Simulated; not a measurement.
Crystal: YbAs.

```
Yb As
1.0
     0.00000    2.84900    2.84900
     2.84900    0.00000    2.84900
     2.84900    2.84900    0.00000
Yb As
1 1
Direct
  0.00000 0.00000 0.00000
  0.50000 0.50000 0.50000
```

Base run:

```yaml
Program: an electronic-structure code
Functional: RPBE
Potentials_or_basis: all-electron LAPW, scalar-relativistic
Cutoff: 270 eV (chosen from the basis error)
Basis_error_allowed: 0.001 eV/atom
k_mesh: 8 × 8 × 8
Occupations: fermi-dirac, width 0.05 eV
Spin: collinear spin, ferromagnetic start
Starting_moments: "[1.0, 0.0] μB"
```

Its results: pressure 6.1 GPa; net moment 0.00 μB per cell.

**Question.** The run is repeated on the same cell with these changes: functional from RPBE to PBE; occupations from fermi-dirac, width 0.05 eV to gaussian, width 0.011 eV. What comes out?

**Answer.** Pressure 3.6 GPa; net moment 0.18 μB per cell; site moments Yb +0.15; As +0.01 μB.

Caveats: an open f shell can end in a state above the lowest; the starting moments weren't kept (some runs).

Wall time of the runs with 2 atoms in the input: PBE single point, 28 s on 2 threads of Arm Neoverse V2; RPBE band structure, 44 s on 2 threads of Arm Neoverse V1. The times give a sense of scale, and aren't a controlled comparison. The hosts were shared with other jobs. The program was a development build.
